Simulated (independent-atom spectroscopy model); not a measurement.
k-ratios are calculated against notional pure-element standards by Monte Carlo with 8000 tracks; absorption is included, secondary fluorescence is not, and H to Be give no line.

Q: At 15 keV and take-off angle 40° a compound of density 7.936 g/cm³ gives the k-ratios Mo Lα 0.381, As Lα 0.457. It holds only these elements. What is its simplest formula?

A: The composition follows by iterating the matrix correction: Mo₂As₃, with mass fractions Mo 46.1 %, As 53.9 %. The matrix corrections, mass fraction over k-ratio, are Mo 1.21, As 1.18; the escaping fractions of the generated X-rays are Mo 0.71, As 0.62.

Run: 0.76 s of CPU time on 1 thread of Intel(R) Xeon(R) Processor @ 2.60GHz (shared host), peak memory 0.87 GiB. The time includes the standards where they had not yet been cached.
